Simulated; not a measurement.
## Na2Au

Computed with an electronic-structure code (plane waves, PAW, 420 eV cutoff): PBE with spin–orbit coupling, two-component spinors, 6×6×6 k-mesh, Gaussian smearing of 0.05 eV; PAW files: the program's generated set soft_2.

```yaml
crystal:
  lattice:
    - [-3.71860, 3.71860, 2.78386]
    - [3.71860, -3.71860, 2.78386]
    - [3.71860, 3.71860, -2.78386]
  atoms:
    - { symbol: Na, position: [0.17246, 0.67246, 0.84493] }
    - { symbol: Na, position: [0.67246, 0.82754, 0.50000] }
    - { symbol: Na, position: [0.82754, 0.32754, 0.15507] }
    - { symbol: Na, position: [0.32754, 0.17246, 0.50000] }
    - { symbol: Au, position: [0.75000, 0.75000, 0.00000] }
    - { symbol: Au, position: [0.25000, 0.25000, 0.00000] }
```

The chain of runs began from a cell as deposited in COD, expanded in volume.

Cell and atoms are those of this level's equilibrium.

Path: Γ–X–M–Γ–Z | Z0–M | X–P–N–Γ, with Γ = (0.000, 0.000, 0.000), X = (0.000, 0.000, 0.500), M = (-0.500, 0.500, 0.500), Z = (0.390, 0.390, -0.390), Z0 = (-0.390, 0.610, 0.390), P = (0.250, 0.250, 0.250), N = (0.000, 0.500, 0.000) in reciprocal vectors of the calculation's cell.

Is it a metal or an insulator, and if it has a gap, where are the band edges on this path?

A metal: bands cross the Fermi level.

Bands as a text map, energy in eV from the Fermi level (dashes), each leg drawn with the same width:
```
  2.86 |*      *      **   *         **   *     *  *
  2.57 | *  **       *  * *    *    **  *         * 
  2.29 |* **  *        **  *               *     ***
  2.00 | *****        *   *     *   *  *         *  
  1.71 |  ****       **  *       *  ***     *   **  
  1.43 | *  ****    *    **         **       * *  * 
  1.14 |****    ****  *****       **          * *  *
  0.86 |******* *    * **           * *        *** *
  0.57 |*      *   **  ** **                   *  **
  0.29 |        ****  *   *       **   *      *   * 
  0.00 |-*-----*--*--------*********-*-------*-***--
 -0.29 |             ** *  *     *      *   *       
 -0.57 |        *           **  *          *        
 -0.86 |  *         **        **         **      *  
 -1.14 |         ***        ********  * *           
 -1.43 |         ****         * ****                
 -1.71 |   *    *           **         *            
 -2.00 |       *         *            *         *   
 -2.29 |****************        ****** *          **
 -2.57 |                *   ****     **          *  
 -2.86 |**************** *     ******* *        * **
 -3.14 |*************************************  *****
 -3.43 |********* *   ******************************
 -3.71 |*********************************      *****
 -4.00 |          *        *********     ******     
 -4.29 |       *** *                   **           
 -4.57 |    ***     *     *         ***        *    
 -4.86 |********************************************
        Γ    X    M    Γ    ZZ     MX    P    N    Γ
```

Timing: the run behind this (6 atoms in its input, 2 SCF iterations) took 4.3 min (wall time) on 4 threads of Arm Neoverse V1, with a peak memory of 2.5 GiB. Command: `dft run input.yaml --threads 4 --pin off --max-ram 7168MiB --backend cpu --events-out ev --progress --plain --runs-dir out`. The host was shared, so the time is rough. The program was a development build.
